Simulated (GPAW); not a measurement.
# CuI (Marshite) (F-43m) in GPAW: a series of runs

The runs below take CuI (Marshite) through relaxation of cell and atoms, with BLYP+D3(BJ), BLYP+D4.

Program: GPAW 26.7.0. These are calculated values, not measurements. Logs are shortened: lines on timing, memory, paths and dates and some standing lists are left out, and cuts for length are marked. The log counts tension as positive stress, the text compression.

## (1) Starting point

Symmetry: F-43m, No. 216, cubic system. The conventional cell has a = 6.063 Å, b = 6.063 Å, c = 6.063 Å, α = 90.00°, β = 90.00°, γ = 90.00°. I (site symmetry -43m) has 4 Cu at 2.63 Å as nearest neighbours. Cu (site symmetry -43m) is surrounded by 4 I at 2.63 Å.

## (2) Relaxation of cell and atoms, BLYP+D3(BJ)

The input, run.py:

```python
from ase.calculators.mixing import SumCalculator
from ase.filters import FrechetCellFilter
from ase.io import read, write
from ase.optimize import FIRE
from dftd3.ase import DFTD3
from gpaw import GPAW, PW, setup_paths

setup_paths.insert(0, '.')

atoms = read('POSCAR')

calc = GPAW(mode=PW(600),
            xc='BLYP',
            kpts={'size': (8, 8, 8), 'gamma': True},
            occupations={'name': 'fermi-dirac', 'width': 0.05},
            nbands=19,
            convergence={'density': 1e-05, 'forces': 0.0001},
            eigensolver='davidson',
            maxiter=150,
            txt='gpaw.txt')
atoms.calc = SumCalculator([calc, DFTD3(method='blyp', damping='d3bj')])
opt = FIRE(FrechetCellFilter(atoms), trajectory='relax.traj', logfile='-')
done = opt.run(fmax=0.01, steps=100)
calc.write('gs.gpw')
write('result.traj', atoms)
print('Converged:', done)
print('Cell:', atoms.cell.cellpar().round(4))
print('Volume:', round(atoms.get_volume(), 4))
print(atoms.get_scaled_positions().round(5))
```

The input, POSCAR:

```
CuI
1.0
    0.0000000000      3.0315000000      3.0315000000
    3.0315000000      0.0000000000      3.0315000000
    3.0315000000      3.0315000000      0.0000000000
I Cu
1 1
Direct
    0.0000000000      0.0000000000      0.0000000000
    0.7500000000      0.7500000000      0.7500000000
```

Potentials or basis: PAW data sets generated in the run's folder for this functional, pw.

Run with:

```sh
$ gpaw-setup -f BLYP Cu I
$ OMP_NUM_THREADS=1 python run.py
```

gpaw.txt:

```text
__  _  _
 | _ |_)|_||  |
 |__||  | ||/\| - 26.7.0

Input parameters:
  mode=PW(ecut=600.0),
  convergence={'density': 1e-05, 'forces': 0.0001},
  eigensolver=Davidson(niter=2),
  kpts=MonkhorstPack(size=(8, 8, 8), gamma=True),
  maxiter=150,
  nbands=19,
  occupations=Occupations(name='fermi-dirac', width=0.05),
  xc=XC(name='BLYP')

Diagonalizing LCAO Hamiltonian
Converting LCAO to pw mode

                     Cu

       I

Atoms  # Å, Bohr magnetons
|   | symbol |        x |        y |        z |    initial magnetic moments |
|---|--------|----------|----------|----------|-----------------------------|
| 0 |      I | 0.000000 | 0.000000 | 0.000000 | ( 0.0000,  0.0000,  0.0000) |
| 1 |     Cu | 4.547250 | 4.547250 | 4.547250 | ( 0.0000,  0.0000,  0.0000) |

Unit cell  # Å
| periodic |        x |        y |        z |  lengths |    angles |
|----------|----------|----------|----------|----------|-----------|
|      yes | 0.000000 | 3.031500 | 3.031500 | 4.287188 | 60.000000 |
|      yes | 3.031500 | 0.000000 | 3.031500 | 4.287188 | 60.000000 |
|      yes | 3.031500 | 3.031500 | 0.000000 | 4.287188 | 60.000000 |

Number of symmetries: 24
Symmetry operations  # r_c * U_cc + t_c -> r_c
|    | kind |            matrix            |
|----|------|------------------------------|
|  0 |  E   |  1, 0, 0,  0, 1, 0,  0, 0, 1 |
|  1 |  σ   |  1, 0, 0,  0, 0, 1,  0, 1, 0 |
|  2 |  σ   |  1, 0,-1,  0, 1,-1,  0, 0,-1 |
|  3 |  C3  |  1, 0,-1,  0, 0,-1,  0, 1,-1 |
|  4 |  C3  |  1,-1, 0,  0,-1, 1,  0,-1, 0 |
|  5 |  σ   |  1,-1, 0,  0,-1, 0,  0,-1, 1 |
|  6 |  σ   |  0, 1, 0,  1, 0, 0,  0, 0, 1 |
|  7 |  C3  |  0, 1, 0,  0, 0, 1,  1, 0, 0 |
|  8 |  C2  |  0, 1,-1,  1, 0,-1,  0, 0,-1 |
[... 149 lines left out ...]
SCF iterations
|iter     | |      energy | eigst |  dens |force |
|---------|-|-------------|-------|-------|------|
|iter:   1| |   -4.572428 | +0.10 |       |      |
|iter:   2| |   -4.546985 | -1.59 | -1.39 |      |
|iter:   3| |   -4.626866 | -1.02 | -1.42 |      |
|iter:   4| |   -4.452247 | -1.74 | -1.56 |      |
|iter:   5| |   -4.450670 | -2.74 | -2.05 |      |
|iter:   6| |   -4.449952c| -3.96 | -2.59 |      |
|iter:   7| |   -4.449957c| -5.14 | -3.47 |      |
|iter:   8| |   -4.449957c| -6.13 | -3.82 |      |
|iter:   9| |   -4.449956c| -7.05 | -4.36 |      |
|iter:  10| |   -4.449956c| -7.99c| -5.10c|      |
|iter:  11| |   -4.449956c| -8.88c| -5.54c|-16.64c|
[... 47 lines left out ...]
Stress tensor  # eV/Ang^3
|         x |         y |         z |
|-----------|-----------|-----------|
| -0.024329 | -0.000000 |  0.000000 |
| -0.000000 | -0.024329 |  0.000000 |
|  0.000000 |  0.000000 | -0.024329 |

Forces  # eV/Ang
|        x |        y |       z |
|----------|----------|---------|
| -0.00000 | -0.00000 | 0.00000 |  # I    0
| -0.00000 | -0.00000 | 0.00000 |  # Cu   1

Interpolating wave functions to new cell

                     Cu

       I

Atoms  # Å, Bohr magnetons
|   | symbol |         x |         y |        z |    initial magnetic moments |
|---|--------|-----------|-----------|----------|-----------------------------|
| 0 |      I | -0.000000 | -0.000000 | 0.000000 | ( 0.0000,  0.0000,  0.0000) |
| 1 |     Cu |  4.541723 |  4.541723 | 4.541723 | ( 0.0000,  0.0000,  0.0000) |

Unit cell  # Å
| periodic |         x |         y |        z |  lengths |    angles |
|----------|-----------|-----------|----------|----------|-----------|
|      yes | -0.000000 |  3.027815 | 3.027815 | 4.281977 | 60.000000 |
|      yes |  3.027815 | -0.000000 | 3.027815 | 4.281977 | 60.000000 |
|      yes |  3.027815 |  3.027815 | 0.000000 | 4.281977 | 60.000000 |
[... 222 lines left out ...]
Stress tensor  # eV/Ang^3
|         x |         y |         z |
|-----------|-----------|-----------|
| -0.025470 | -0.000000 |  0.000000 |
| -0.000000 | -0.025470 | -0.000000 |
|  0.000000 | -0.000000 | -0.025470 |

Forces  # eV/Ang
|       x |        y |       z |
|---------|----------|---------|
| 0.00000 | -0.00000 | 0.00000 |  # I    0
| 0.00000 |  0.00000 | 0.00000 |  # Cu   1

Interpolating wave functions to new cell

                     Cu

       I

Atoms  # Å, Bohr magnetons
|   | symbol |         x |        y |        z |    initial magnetic moments |
|---|--------|-----------|----------|----------|-----------------------------|
| 0 |      I | -0.000000 | 0.000000 | 0.000000 | ( 0.0000,  0.0000,  0.0000) |
| 1 |     Cu |  4.531282 | 4.531282 | 4.531282 | ( 0.0000,  0.0000,  0.0000) |

Unit cell  # Å
| periodic |         x |         y |         z |  lengths |    angles |
|----------|-----------|-----------|-----------|----------|-----------|
|      yes | -0.000000 |  3.020855 |  3.020855 | 4.272134 | 60.000000 |
|      yes |  3.020855 | -0.000000 |  3.020855 | 4.272134 | 60.000000 |
|      yes |  3.020855 |  3.020855 | -0.000000 | 4.272134 | 60.000000 |

Number of symmetries: 24
Symmetry operations  # r_c * U_cc + t_c -> r_c
|    | kind |            matrix            |
|----|------|------------------------------|
|  0 |  E   |  1, 0, 0,  0, 1, 0,  0, 0, 1 |
|  1 |  σ   |  1, 0, 0,  0, 0, 1,  0, 1, 0 |
|  2 |  σ   |  1, 0,-1,  0, 1,-1,  0, 0,-1 |
|  3 |  C3  |  1, 0,-1,  0, 0,-1,  0, 1,-1 |
|  4 |  C3  |  1,-1, 0,  0,-1, 1,  0,-1, 0 |
|  5 |  σ   |  1,-1, 0,  0,-1, 0,  0,-1, 1 |
|  6 |  σ   |  0, 1, 0,  1, 0, 0,  0, 0, 1 |
|  7 |  C3  |  0, 1, 0,  0, 0, 1,  1, 0, 0 |
|  8 |  C2  |  0, 1,-1,  1, 0,-1,  0, 0,-1 |
[... 482 lines left out ...]
Atoms  # Å, Bohr magnetons
|   | symbol |         x |        y |        z |    initial magnetic moments |
|---|--------|-----------|----------|----------|-----------------------------|
| 0 |      I | -0.000000 | 0.000000 | 0.000000 | ( 0.0000,  0.0000,  0.0000) |
| 1 |     Cu |  4.500764 | 4.500764 | 4.500764 | ( 0.0000,  0.0000,  0.0000) |

Unit cell  # Å
| periodic |         x |         y |         z |  lengths |    angles |
|----------|-----------|-----------|-----------|----------|-----------|
|      yes | -0.000000 |  3.000509 |  3.000509 | 4.243361 | 60.000000 |
|      yes |  3.000509 | -0.000000 |  3.000509 | 4.243361 | 60.000000 |
|      yes |  3.000509 |  3.000509 | -0.000000 | 4.243361 | 60.000000 |

Number of symmetries: 24
Symmetry operations  # r_c * U_cc + t_c -> r_c
|    | kind |            matrix            |
|----|------|------------------------------|
|  0 |  E   |  1, 0, 0,  0, 1, 0,  0, 0, 1 |
|  1 |  σ   |  1, 0, 0,  0, 0, 1,  0, 1, 0 |
|  2 |  σ   |  1, 0,-1,  0, 1,-1,  0, 0,-1 |
|  3 |  C3  |  1, 0,-1,  0, 0,-1,  0, 1,-1 |
|  4 |  C3  |  1,-1, 0,  0,-1, 1,  0,-1, 0 |
|  5 |  σ   |  1,-1, 0,  0,-1, 0,  0,-1, 1 |
|  6 |  σ   |  0, 1, 0,  1, 0, 0,  0, 0, 1 |
|  7 |  C3  |  0, 1, 0,  0, 0, 1,  1, 0, 0 |
|  8 |  C2  |  0, 1,-1,  1, 0,-1,  0, 0,-1 |
[... 463 lines left out ...]
Stress tensor  # eV/Ang^3
|         x |         y |         z |
|-----------|-----------|-----------|
| -0.038575 |  0.000000 | -0.000000 |
|  0.000000 | -0.038575 | -0.000000 |
| -0.000000 | -0.000000 | -0.038575 |

Forces  # eV/Ang
|       x |        y |        z |
|---------|----------|----------|
| 0.00000 | -0.00000 | -0.00000 |  # I    0
| 0.00000 |  0.00000 | -0.00000 |  # Cu   1

Interpolating wave functions to new cell

                     Cu
[... 740 lines left out ...]
Stress tensor  # eV/Ang^3
|         x |         y |         z |
|-----------|-----------|-----------|
| -0.037962 |  0.000000 | -0.000000 |
|  0.000000 | -0.037962 | -0.000000 |
| -0.000000 | -0.000000 | -0.037962 |

Forces  # eV/Ang
|        x |       y |        z |
|----------|---------|----------|
|  0.00000 | 0.00000 | -0.00000 |  # I    0
| -0.00000 | 0.00000 |  0.00000 |  # Cu   1

Interpolating wave functions to new cell

                     Cu
[... 236 lines left out ...]
Stress tensor  # eV/Ang^3
|         x |         y |         z |
|-----------|-----------|-----------|
| -0.037576 |  0.000000 | -0.000000 |
|  0.000000 | -0.037576 | -0.000000 |
| -0.000000 | -0.000000 | -0.037576 |

Forces  # eV/Ang
|       x |        y |       z |
|---------|----------|---------|
| 0.00000 | -0.00000 | 0.00000 |  # I    0
| 0.00000 |  0.00000 | 0.00000 |  # Cu   1

Interpolating wave functions to new cell

                     Cu
[... 741 lines left out ...]
Stress tensor  # eV/Ang^3
|         x |         y |         z |
|-----------|-----------|-----------|
| -0.036055 |  0.000000 | -0.000000 |
|  0.000000 | -0.036055 |  0.000000 |
| -0.000000 |  0.000000 | -0.036055 |

Forces  # eV/Ang
|        x |       y |        z |
|----------|---------|----------|
|  0.00000 | 0.00000 |  0.00000 |  # I    0
| -0.00000 | 0.00000 | -0.00000 |  # Cu   1

Interpolating wave functions to new cell

                     Cu
[... 244 lines left out ...]
Forces  # eV/Ang
|        x |        y |        z |
|----------|----------|----------|
| -0.00000 | -0.00000 | -0.00000 |  # I    0
| -0.00000 |  0.00000 | -0.00000 |  # Cu   1

# Writing to gs.gpw (mode='')
```

Run time: 2.6 min. Hardware: 1 thread of Intel Xeon Platinum 8375C at 2.90GHz (Ice Lake), shared host; peak memory 0.31 GiB.

What came out:

| Quantity | Value |
| --- | --- |
| Free energy | -6.0055 eV |
| Relaxed volume | 26.95 Å³/atom |
| Relaxed cell | a = 4.240 Å, b = 4.240 Å, c = 4.240 Å, α = 60.00°, β = 60.00°, γ = 60.00° |
| Space group after relaxing (to 0.05 Å) | F-43m (No. 216) |
| Energy gained by relaxing | 3.5 meV/atom |
| Ionic steps | 14 |
| Pressure after relaxing | 0.0 GPa |
| Band gap on the k mesh | 1.27 eV, direct |
| Dispersion energy per atom | -0.805 eV |

The path:
```csv
step,energy change (eV),largest force (eV/Å),pressure (GPa),volume (Å³)
1,0.0000,0.0000,-1.40,55.72
2,-0.0016,0.0000,-1.25,55.52
3,-0.0041,0.0000,-0.97,55.13
4,-0.0063,0.0000,-0.57,54.62
5,-0.0070,0.0000,-0.08,54.03
6,-0.0060,0.0000,0.45,53.43
7,-0.0061,0.0000,0.44,53.45
8,-0.0062,0.0000,0.41,53.48
9,-0.0063,0.0000,0.37,53.52
10,-0.0064,0.0000,0.32,53.58
11,-0.0066,0.0000,0.26,53.64
12,-0.0067,0.0000,0.19,53.72
13,-0.0068,0.0000,0.12,53.80
14,-0.0069,0.0000,0.04,53.90
```

Final structure:
```yaml
crystal:
  lattice:
    - [0.00000, 2.99807, 2.99807]
    - [2.99807, 0.00000, 2.99807]
    - [2.99807, 2.99807, 0.00000]
  atoms:
    - { symbol: I, position: [0.00000, 0.00000, 0.00000] }
    - { symbol: Cu, position: [0.75000, 0.75000, 0.75000] }
```

Caveat: with this Cu data set, volumes or pressures lay over 1.5 % or 2 GPa off other programs in two to four cells of ten; the real-space grid changes only in steps as the cell moves; spin-orbit coupling is left out, which moves the levels of the heavy elements. BLYP gaps usually lie below the measured ones, often by a third to a half.

## (3) Relaxation of cell and atoms, BLYP+D4

The input, run.py:

```python
from ase import Atoms
from ase.calculators.mixing import SumCalculator
from ase.filters import FrechetCellFilter
from ase.io import write
from ase.optimize import BFGS
from dftd4.ase import DFTD4
from gpaw import GPAW, PW, setup_paths

setup_paths.insert(0, '.')

atoms = Atoms(['I', 'Cu'],
              cell=[[0.0, 3.0315, 3.0315],
                    [3.0315, 0.0, 3.0315],
                    [3.0315, 3.0315, 0.0]],
              scaled_positions=[[0.0, 0.0, 0.0],
                                [0.75, 0.75, 0.75]],
              pbc=True)

calc = GPAW(mode=PW(600),
            xc='BLYP',
            kpts={'size': (8, 8, 8), 'gamma': True},
            occupations={'name': 'fermi-dirac', 'width': 0.05},
            nbands=19,
            convergence={'density': 1e-05, 'forces': 0.0001},
            eigensolver='davidson',
            maxiter=150,
            txt='gpaw.txt')
atoms.calc = SumCalculator([calc, DFTD4(method='blyp')])
opt = BFGS(FrechetCellFilter(atoms), trajectory='relax.traj', logfile='-')
done = opt.run(fmax=0.02, steps=40)
calc.write('gs.gpw')
write('result.traj', atoms)
print('Converged:', done)
print('Cell:', atoms.cell.cellpar().round(4))
print('Volume:', round(atoms.get_volume(), 4))
print(atoms.get_scaled_positions().round(5))
```

Potentials or basis: PAW data sets generated in the run's folder for this functional, pw.

Run with:

```sh
$ gpaw-setup -f BLYP Cu I
$ OMP_NUM_THREADS=1 python run.py
```

Wall time 60 s (1 thread of Intel Xeon Platinum 8375C at 2.90GHz (Ice Lake), shared host); peak memory 0.25 GiB.

Results (log left out):

* Free energy: -5.8268 eV
* Relaxed volume: 27.45 Å³/atom
* Relaxed cell: a = 4.266 Å, b = 4.266 Å, c = 4.266 Å, α = 60.00°, β = 60.00°, γ = 60.00°
* Space group after relaxing (to 0.05 Å): F-43m (No. 216)
* Energy gained by relaxing: 0.6 meV/atom
* Ionic steps: 3
* Pressure after relaxing: 0.0 GPa
* Band gap on the k mesh: 1.22 eV, direct
* Dispersion energy per atom: -0.699 eV

Step by step:
```csv
step,energy change (eV),largest force (eV/Å),pressure (GPa),volume (Å³)
1,0.0000,0.0000,-0.62,55.72
2,-0.0004,0.0000,-0.53,55.59
3,-0.0012,0.0000,0.01,54.91
```

Final structure:
```
I Cu
1.0
     0.00000    3.01670    3.01670
     3.01670    0.00000    3.01670
     3.01670    3.01670    0.00000
I Cu
1 1
Direct
  0.00000 0.00000 0.00000
  0.75000 0.75000 0.75000
```

Levels at points of the mesh, in eV from the valence-band top:
| k point | band 7 | band 8 | band 9 | band 10 | band 11 | band 12 |
| --- | --- | --- | --- | --- | --- | --- |
| (0.00, 0.00, 0.00) | 0.00 | 0.00 | 0.00 | 1.22 | 4.99 | 4.99 |
| (0.50, 0.00, 0.00) | -1.83 | -0.73 | -0.73 | 2.21 | 5.54 | 5.54 |
| (0.50, 0.50, 0.00) | -1.82 | -1.54 | -1.54 | 2.86 | 2.96 | 9.39 |
| (0.50, 0.50, 0.50) | -1.83 | -0.73 | -0.73 | 2.21 | 5.54 | 5.54 |

Caveat: with this Cu data set, volumes or pressures lay over 1.5 % or 2 GPa off other programs in two to four cells of ten; the real-space grid changes only in steps as the cell moves; spin-orbit coupling is left out, which moves the levels of the heavy elements.
